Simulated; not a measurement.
MgTe: where the heat goes in a short trajectory

The calculation used DFT PBE, scalar-relativistic, plane waves, PAW. Settings: plane waves to 420 eV, k-mesh 2×2×2 (shifted by 0.5, 0.5, 0.5 steps), Fermi–Dirac smearing 0.1 eV. The mesh is coarse. No spin polarisation.

16 atoms start on the lattice sites below (V = 439.1 Å³, 1.04 times the source cell's; static pressure -1.32 GPa, largest force component 0.04 eV/Å) with velocities drawn for 1200 K; constant energy, at which the real crystal may have melted, fixed cell, 42 steps of 6 fs.

```
Mg Te
1.0
    -2.13488    3.69771   -6.95241
    -2.13488    3.69771    6.95241
     8.53950    0.00000    0.00000
Mg Te
8 8
Direct
  0.75000 0.25000 0.00000
  0.25000 0.75000 0.00000
  0.75000 0.25000 0.50000
  0.25000 0.75000 0.50000
  0.00000 0.00000 0.00000
  0.50000 0.50000 0.00000
  0.00000 0.00000 0.50000
  0.50000 0.50000 0.50000
  0.20833 0.45833 0.16667
  0.70833 0.95833 0.16667
  0.20833 0.45833 0.66667
  0.70833 0.95833 0.66667
  0.79167 0.54167 0.33333
  0.29167 0.04167 0.33333
  0.79167 0.54167 0.83333
  0.29167 0.04167 0.83333
```

| t (fs) | T (K) | kinetic energy (meV/atom) | potential energy over the first frame (meV/atom) | P with the kinetic part (GPa) |
| --- | --- | --- | --- | --- |
| 0.0 | 1200 | 145.4 | 0.0 | -0.71 |
| 18.0 | 946 | 114.6 | 30.9 | -0.11 |
| 36.0 | 447 | 54.2 | 92.1 | 0.97 |
| 54.0 | 377 | 45.6 | 100.3 | 1.10 |
| 72.0 | 562 | 68.1 | 77.6 | 0.53 |
| 90.0 | 636 | 77.1 | 68.6 | 0.25 |
| 108.0 | 558 | 67.6 | 78.2 | 0.51 |
| 126.0 | 487 | 59.0 | 86.8 | 0.86 |
| 144.0 | 477 | 57.8 | 88.1 | 1.00 |
| 162.0 | 563 | 68.2 | 77.5 | 0.77 |
| 180.0 | 601 | 72.8 | 73.0 | 0.43 |
| 198.0 | 600 | 72.7 | 73.1 | 0.24 |
| 216.0 | 549 | 66.6 | 79.4 | 0.27 |
| 234.0 | 603 | 73.1 | 72.9 | 0.24 |
| 252.0 | 712 | 86.3 | 59.4 | 0.20 |

T counts 3N − 3 degrees of freedom. Means over every step of the second half, not only the rows shown: T = 571 K, kinetic energy 69.2 meV/atom, potential energy 76.7 meV/atom, P = 0.50 GPa.

Task: Does the potential energy follow equipartition for harmonic vibrations?

Result: In a harmonic crystal each vibration holds as much potential as kinetic energy on average, here 69.2 meV/atom. The run has 76.7, a ratio of 1.11. That is near one, as for a crystal vibrating about its sites. At constant energy a start from the lattice sites hands about half of the kinetic energy to the potential, so T should settle near 600 K. The time step adds a little: a Verlet scheme lowers a mode's mean kinetic energy against its potential energy by the factor 1 − (ωΔt)²/4. So short a run gives a rough mean.

Task: Split the rise of pressure into the kinetic part and the rest. Can a thermal Grüneisen parameter be estimated?

Result: The program counts the kinetic part as N k_B T/V = 0.29 GPa. The pressure lies 1.82 GPa over the static one in all, so the forces add 1.53 GPa. For a harmonic mode with ω ∝ V^(−γ) and an amplitude that scales with the cell, the forces add (2γ − 2/3)U/V, which needs no equipartition; when U equals the kinetic energy K, this and the kinetic part 2K/(3V) sum to the Mie–Grüneisen γE_th/V. With U = N × 76.7 meV, γ = 1/3 + V ΔP_forces/(2U) = 2.04, for harmonic vibrations a mean over the modes weighted by their potential energy, for uniform scaling of the cell (in a layered or otherwise anisotropic crystal this differs from γ under hydrostatic pressure). Most solids fall between 1 and 3, and tetrahedral, framework and layered ones often lower; anharmonic motion and pressure swings in a cell of 16 atoms make this value uncertain by tenths or more. The mean pressure differs by 0.5 GPa between the two halves of this window, worth 0.6 in γ, so slow motion isn't averaged out and the value is a rough guess.

Wall-clock times with 16 atoms in the input: PBE single point, 2.5 s; PBE dynamics run, 99 s. They ran on 4 threads (processor not recorded). Launch command: `dft run input.yaml --threads 4 --pin off --max-ram 5120MiB --backend cpu --events-out ev --progress --plain --runs-dir out`. This isn't a like-for-like benchmark. The program was a development build.
